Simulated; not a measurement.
**H₄C: energy along a strain**

H₄C, I-43m, a = 4.958 Å (as given, not relaxed at this level: 0.5 GPa, forces to 0.22 eV/Å). The structure is a Materials Project entry; whether it is the stable form wasn't checked. The program: PBE+D3(BJ), PAW, 420 eV, Γ-centred 6×6×6 mesh on 5 atoms, Gaussian smearing 0.05 eV; no spin polarisation. Cell vectors (Å): -2.479 2.479 2.479; 2.479 -2.479 2.479; 2.479 2.479 -2.479. The cell is strained by x per cent times the pattern (0 1 0 0 0 0) in the order xx yy zz yz xz xy (engineering shears), with fractional coordinates held. y is the free energy over the start, V0 = 12.187 Å³/atom.

```
x (%) y (meV/atom)
-6.00             ?
-4.50          7.17
-3.00          3.55
-1.50          1.16
 0.00          0.00
 1.50          0.02
 3.00          1.22
 4.50          3.59
 5.25          5.22
 6.00          7.11
```

Problem. Fit y = c1 x + c2 x² + c3 x³ to the other rows, get the stiffness along the pattern, and predict the missing energy.

Solution. Least squares on the rows shown. y = −0.3810 x + 0.2657 x² − 0.0007752 x³. The clamped-ion stiffness p·C·p = 2 × 2.657 eV × 160.2 / 12.187 Å³ = 70 GPa, which is C22 in these axes (C11 of the cubic crystal) (second derivative at the start, which stands under stress). At x = -6.00 the fit asked for gives 12.02 meV/atom. The run gave 12.04 meV/atom, so the fit is 0.02 meV/atom too low, a small miss on the scale of the series.

Time and hardware: 10 of the runs behind this (PBE+D3(BJ) single point; inputs of 5 atoms) needed 1 to 1.8 s of wall time each (median 1.6 s), on one thread (processor not recorded). Launch command: `dft run input.yaml --threads 1 --pin off --max-ram 1228MiB --backend cpu --events-out ev --progress --plain --runs-dir out`. The program was a development build.
